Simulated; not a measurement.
All numbers below come from DFT PBE, scalar-relativistic, plane waves, PAW. Settings: cutoff 420 eV, Γ-centred meshes spaced at most about 0.3 Å⁻¹, and about 0.25 Å⁻¹ or finer for metals (2π included), Gaussian smearing. No spin polarisation.

These are static total energies at zero pressure.

Compare these two cells of B5W2, each relaxed at this level.

1.

```
CELL_PARAMETERS angstrom
3.96558 0.00000 0.00000
0.00000 3.96558 0.00000
0.00000 0.00000 4.39368
ATOMIC_POSITIONS crystal
B 0.50000 0.00000 0.51114
B 0.00000 0.50000 0.51114
B 0.00000 0.00000 0.30399
B 0.50000 0.50000 0.29311
B 0.00000 0.00000 0.69424
W 0.50000 0.00000 0.02202
W 0.00000 0.50000 0.02202
```

2.

```
CELL_PARAMETERS angstrom
1.54793 0.89370 7.13126
-1.54793 0.89370 7.13126
0.00000 -1.78739 7.13126
ATOMIC_POSITIONS crystal
B 0.18526 0.18526 0.18526
B 0.81474 0.81474 0.81474
B 0.33103 0.33103 0.33103
B 0.66897 0.66897 0.66897
B 0.50000 0.50000 0.50000
W 0.07666 0.07666 0.07666
W 0.92334 0.92334 0.92334
```

**Question.** Which form is favoured at zero pressure, and by what margin per atom?

**Answer.** Cell 2 is lower, by 0.44 eV/atom. Cell 1 has space group P4mm (No. 99), 9.9 Å³/atom and no gap on its mesh; cell 2 has space group R-3m (No. 166), 8.5 Å³/atom and no gap. Counting B atoms around W (those within 1.25 times the shortest such distance or 1.15 times the sum of covalent radii), cell 1 has W 8 and cell 2 has W 13. Cell 1 holds B–B pairs (shortest 1.71 Å); cell 2 holds B–B nets (shortest 1.79 Å). The denser one is the lower, and pressure would at first widen the difference. Even the lower one lies +0.25 eV/atom against the reference forms of the elements (uncorrected), so neither is stable at this level. In cell 1, B on a site of symmetry 2mm is surrounded by 6 B at 2.14–2.20 Å, 2 W at 2.15–2.24 Å and 4 B at 2.80 Å; around B on a site of symmetry 4mm lie 1 B at 1.71 Å, 4 B at 2.18 Å and 4 W at 2.34 Å; W is surrounded by 8 B at 2.15–2.45 Å and 4 W at 2.80 Å; 2 more sites not described. In cell 2, B on a site of symmetry 3m is surrounded by 3 B at 1.83 Å, 3 B at 1.96 Å and 4 W at 2.32–2.35 Å; around B on a second site of symmetry 3m lie 3 B at 1.79 Å and 6 W at 2.39–2.46 Å; around W lie 10 B at 2.32–2.46 Å and 3 B at 2.63 Å; 1 more site not described. Origin: cell 1, invented; cell 2, reached from a cell as deposited in COD.

These runs have no spin–orbit coupling, which can matter for W. Cells relaxed within their symmetry can be saddle points.
